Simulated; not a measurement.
# ZnSeO4 — 17O NMR of the central transition

Cell: a Materials Project structure (computed, not necessarily an observed phase).

Space group Pnma (No. 62); a = 9.0635, b = 6.7152, c = 4.9156 Å.

```
site  Wyckoff  site symmetry       x       y       z
  Zn       4a             -1  0.0000  0.0000  0.0000
  Se       4c            .m.  0.8191  0.2500  0.4709
  O9       8d              1  0.8750  0.0435  0.3248
 O10       4c            .m.  0.8760  0.2500  0.7921
 O12       4c            .m.  0.8654  0.7500  0.9337
```

One atom of each set is listed.

All values are calculated (DFT, PBE, plane waves and PAW, scalar-relativistic, 420 eV cutoff, Γ-centred 3×3×4 k-points, Fermi–Dirac smearing 0.02 eV), not measured.

17O has I = 5/2 and Q = -25.58 mb (Pyykkö 2018); at 9.4 T its Larmor frequency is ν₀ = 54.3 MHz. Only the quadrupole interaction is simulated: positions count from each site's isotropic chemical shift, and J coupling is left out, as are shift anisotropy and dipolar coupling, which fast spinning averages.

(1) What does the 17O spectrum (fast magic-angle spinning) show for each site?

Answers

(1) 

```json
{"site": "O9", "first shell": "1 Se at 1.64 Å, 1 Zn at 1.98 Å, angle 131°", "C_Q (MHz)": "-10.9", "η": "0.31", "P_Q (MHz)": "11.0", "δ_QIS (ppm)": "-248", "breadth (kHz)": "30.9"}
{"site": "O10", "first shell": "1 Se at 1.66 Å, 2 Zn at 2.26 Å", "C_Q (MHz)": "-11.1", "η": "0.23", "P_Q (MHz)": "11.2", "δ_QIS (ppm)": "-254", "breadth (kHz)": "31.3"}
{"site": "O12", "first shell": "1 Se at 1.68 Å, 2 Zn at 2.10 Å", "C_Q (MHz)": "-10.5", "η": "0.40", "P_Q (MHz)": "10.8", "δ_QIS (ppm)": "-237", "breadth (kHz)": "29.8"}
```

δ_QIS = −(ν_Q²/30ν₀²)[I(I+1) − 3/4](1 + η²/3) × 10⁶ ppm with ν_Q = 3|C_Q|/[2I(2I−1)]; it falls as 1/B₀² in ppm, and the breadth as 1/B₀ in kHz.

The broadest static pattern spans 87 kHz. The table holds for spinning faster than that; slower spinning leaves sidebands.

At O10 and O12 V_zz points along its shortest bond, to Se (within 5°) in each case. At O9 V_zz points along the shorter of its two bonds, to Se (within 5°).

At this cell the PBE pressure is 6 GPa, so with PBE the cell would grow if it were relaxed. The entry's cell may itself be off. The largest force is 0.4 eV/Å, so the atoms aren't at the calculated equilibrium and relaxing them would move these values.

Timing: the run behind this (24 atoms in its input) took 53 s of wall time on one thread of Arm Neoverse V1. Command: `dft run input.yaml --threads 1 --pin off --max-ram 2560MiB --backend cpu --events-out ev --progress --plain --runs-dir out`. The host was shared, and the program was a development build.
